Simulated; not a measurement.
**Which way does HgO + MgS ⇌ HgS + MgO run?**

Plane-wave DFT with scalar-relativistic PAW potentials, cutoff 420 eV, Γ-centred meshes chosen by cell and gap, Gaussian smearing with energies taken to zero width. Every cell was relaxed (cell and atoms) in a run of its own, within the symmetry of its start. Functional: PBEsol.

Total energies hold large constants for each element; a whole number of eV per atom of each element is taken off below, which cancels in a balanced reaction.

| compound | lowest structure computed | structures tried | V (Å³/atom) | gap on mesh (eV) | E (eV per formula unit, common shift removed) |
| --- | --- | --- | --- | --- | --- |
| HgO | P3_121 | 3 | 16.49 | 1.43 | -1.0168 |
| MgS | Fm-3m | 4 | 17.39 | 2.73 | -2.9177 |
| HgS | F-43m | 5 | 25.36 | 0.00 | -0.2772 |
| MgO | Fm-3m | 4 | 9.35 | 4.62 | -5.8714 |

Task: Work out the reaction energy at 0 K.

Result: ΔE = E(HgS) + E(MgO) − E(HgO) − E(MgS) = -2.214 eV, or -214 kJ per mole of reaction (-554 meV/atom). The right side is lower: Hg takes S and Mg takes O. Pauling's electronegativities (Mg 1.31, Hg 2.0; O 3.44, S 2.58) would pair Mg with O, the most ionic bond; the result follows that. All four are computed as solids; where they are solids at ordinary conditions entropy changes little. A lower structure that wasn't tried would shift the value, and mixed crystals may lie lower than either side. This functional puts HgO lowest in P3_121, which isn't its usual phase at room temperature. This functional puts HgS lowest in F-43m, which isn't its usual phase at room temperature.

Spin-orbit coupling is left out, which matters for the bands of heavy elements.

Run times: 4 timed runs behind this (PBEsol cell relaxation; inputs of 2 to 6 atoms) took 7 to 30 s of wall time each, on 1 to 4 threads of various AMD EPYC and Arm Neoverse processors. Launch command of the longest: `dft run input.yaml --threads 1 --pin off --max-ram 2560MiB --backend cpu --events-out ev --progress --plain --runs-dir out`. The hosts were shared with other jobs. The program was a development build.
